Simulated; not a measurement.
# KInTe2: settings compared

Run with:

```bash
dft run input.yaml --threads 1 --pin off --max-ram 2560MiB --backend cpu --events-out ev --progress --plain --runs-dir out
```

The input file (plane waves):

```yaml
crystal:
  lattice:
    - [-4.303662, 4.303662, 3.659965]
    - [4.303662, -4.303662, 3.659965]
    - [4.303662, 4.303662, -3.659965]
  atoms:
    - { symbol: K, position: [0.25, 0.25, 0.0] }
    - { symbol: K, position: [0.75, 0.75, 0.0] }
    - { symbol: In, position: [0.75, 0.25, 0.5] }
    - { symbol: In, position: [0.25, 0.75, 0.5] }
    - { symbol: Te, position: [0.17544, 0.32456, 0.5] }
    - { symbol: Te, position: [0.32456, 0.82456, 0.14912] }
    - { symbol: Te, position: [0.82456, 0.67544, 0.5] }
    - { symbol: Te, position: [0.67544, 0.17544, 0.85088] }
  symmetry: { tolerance: 0.0003 }
kpoints:
  mp_grid: { grid: [3, 3, 3], shift: [0, 0, 0] }
magnetization:
  spin_polarized: false
scf:
  occupations: { method: fermi_dirac, width: 0.0121 }
hamiltonian:
  pseudopotentials: { kind: paw }
  xc: r2scan
basis:
  ecutwfc: 500
output:
  forces: true
  stress: true
  eigenvalues: true
```

Origin of the cell: a database entry, scaled a little.

Output of this run (shortened):

```
Pseudopotentials: kind: paw
Pseudopotential: K, paw, valence charge 9, recommended cutoff 500 eV (meta_gga), K.paw
Pseudopotential: In, paw, valence charge 13, recommended cutoff 500 eV (meta_gga), In.paw
Pseudopotential: Te, paw, valence charge 16, recommended cutoff 500 eV (meta_gga), Te.paw
Functional definition: r2SCAN
  exchange = r2scan_x(k0 = k0, k1 = k1, a1 = a1)
  correlation = r2scan_c
Crystal: 8 atoms, lattice volume = 271.152 Å³
Basis set: ecut = 500 eV, 6837 PW (Γ), exchange–correlation on 216×216×216 points (64 copies of the dense FFT grid, shifted against one another)
Bands: 65, of which v1, the nominal top of the filled ones, is band 54 counted from 1 (53 counted from 0)
Symmetry: 16 space group operations
[… 11 lines left out …]
Initial density: superposition of atomic densities (neutral atoms: chi_scale 0, normalization atom), corrected by the library's trained network
Functional: x = r2scan, c = r2scan; τ floored in thin density (d = 2e-4 eV/Å³)
SCF iter   1: F=—  HF=-42294.958581 eV  Δρ=4.68e-3  dr2=4.30e-2  dr2_τ=1.45e-2  defer=3
SCF iter   2: F=—  HF=-42294.998398 eV  Δρ=2.16e-3  dr2=1.03e-2  dr2_τ=2.48e-4  defer=24
SCF iter   3: F=—  HF=-42294.998727 eV  Δρ=4.49e-4  dr2=4.34e-4  dr2_τ=2.89e-5  defer=12
SCF iter   4: F=—  HF=-42294.998787 eV  Δρ=1.45e-4  dr2=4.34e-5  dr2_τ=1.69e-6  defer=12
SCF iter   5: F=—  HF=-42294.998767 eV  Δρ=3.84e-5  dr2=4.27e-6  dr2_τ=1.05e-7  defer=12
SCF iter   6: F=—  HF=-42294.998770 eV  Δρ=9.52e-6  dr2=2.65e-7  dr2_τ=1.20e-8  defer=12
SCF iter   7: F=-42294.998770 eV  HF=-42294.998770 eV  Δρ=2.46e-6  dr2=1.45e-8  dr2_τ=8.84e-10
SCF 1 converged in 7 iterations: F = -42294.998770 eV  dr2 = 1.45e-8
SCF converged after 7 iterations
Free energy (F): -42294.998770 eV
Harris-Foulkes:  -42294.998770 eV  (|F-HF|=1.04e-8)
Internal energy: -42294.998770 eV  (E = F + TS)
E sigma→0 (E₀):  -42294.998770 eV
Fermi energy:    7.177542 eV
--- Per-component energies (eV) ---
  E_band       = -1496.640284
  E_kinetic    = 1716.927652
  E_local      = -9556.229754  (includes V_loc(G=0)·N_el)
  E_nonlocal   = -478.451796
  E_hartree    = 5018.712819
  E_xc         = -1131.064251
  E_vxc        = -1032.629658  (∫ρ·V_xc dr)
  E_paw        = -28694.006449  (= ΣΔE_a)
  E_vpaw       = -2247.627371  (= ΣTr[D̂ρ^β])
  E_aug_tail   = -0.000140  (compensation charges beyond the density's cutoff)
  E_vtau       = 63.939837  (kinetic-family band-sum trace: ∫τ·v_τ [+ j·A + Jᵃ·Aᵃ] dr)
  E_ewald      = -9173.564994
  E_core_change = 2.678143  (= ΣΔE_core)
  E_smearing   = -0.000000  (= −TS)
  Σ components = -42294.998770   (vs F -42294.998770, Δ=0.00e0)
--- Forces (eV/Å), atoms counted from 1 ---
  atom   1  K      0.000000     0.000000     0.000000
  atom   2  K     -0.000000     0.000000     0.000000
  atom   3  In     0.000000     0.000000     0.000000
  atom   4  In    -0.000000     0.000000     0.000000
  atom   5  Te    -0.084443     0.084443     0.000000
  atom   6  Te    -0.084443    -0.084443     0.000000
  atom   7  Te     0.084443    -0.084443     0.000000
  atom   8  Te     0.084443     0.084443     0.000000
  max |Σ_I F_I| component: 2.78e-17 eV/Å
--- Stress (GPa, compression-positive) ---
        1.018208       0.000000      -0.000000
        0.000000       1.018208       0.000000
       -0.000000      -0.000000       1.137779
  P = ⅓ Tr σ = 1.0581 GPa (10.581 kbar)
```

The same input was run again with these changes:

1. `magnetization` { spin_polarized: false } → { spin_polarized: true } (starts: ferro); typed moments: K1 1, K2 1, In3 3, In4 1, Te5 3, Te6 3, Te7 3, Te8 1
2. `scf.mixing.algorithm` default → anderson; `scf.mixing.beta` default → 0.2; `scf.mixing.ndim` default → 2; `accuracy` default → low; `scf.initial_density.chi_scale` default → 0.3
3. `scf.lower_state_search` default → standard
4. `crystal.symmetry` { tolerance: 0.0003 } → { detect: false }

```json
{"run": "base", "end": "converged", "SCF iterations": "7", "P (GPa)": "1.06", "max force component (eV/Å)": "0.084", "moment (μB)": "–", "ΔE(σ→0) (meV/atom)": "0"}
{"run": "1", "end": "converged", "SCF iterations": "17", "P (GPa)": "1.06", "max force component (eV/Å)": "0.084", "moment (μB)": "0.00", "ΔE(σ→0) (meV/atom)": "0.00"}
{"run": "2", "end": "converged", "SCF iterations": "38", "P (GPa)": "1.06", "max force component (eV/Å)": "0.085", "moment (μB)": "–", "ΔE(σ→0) (meV/atom)": "0.03"}
{"run": "3", "end": "converged", "SCF iterations": "7", "P (GPa)": "1.06", "max force component (eV/Å)": "0.084", "moment (μB)": "–", "ΔE(σ→0) (meV/atom)": "0.00"}
{"run": "4", "end": "converged", "SCF iterations": "7", "P (GPa)": "1.06", "max force component (eV/Å)": "0.084", "moment (μB)": "–", "ΔE(σ→0) (meV/atom)": "0.00"}
```

Energies are compared only where functional, datasets, charge and starting cell are the same.

Caveats of the base run: no spin-orbit coupling, though heavy elements are present.

Run 1: a starting moment was lost.

The base run ran for 18 s on 1 thread of Arm Neoverse V2, with other jobs on the host, peak memory 1.2 GiB, from the program's own first density.
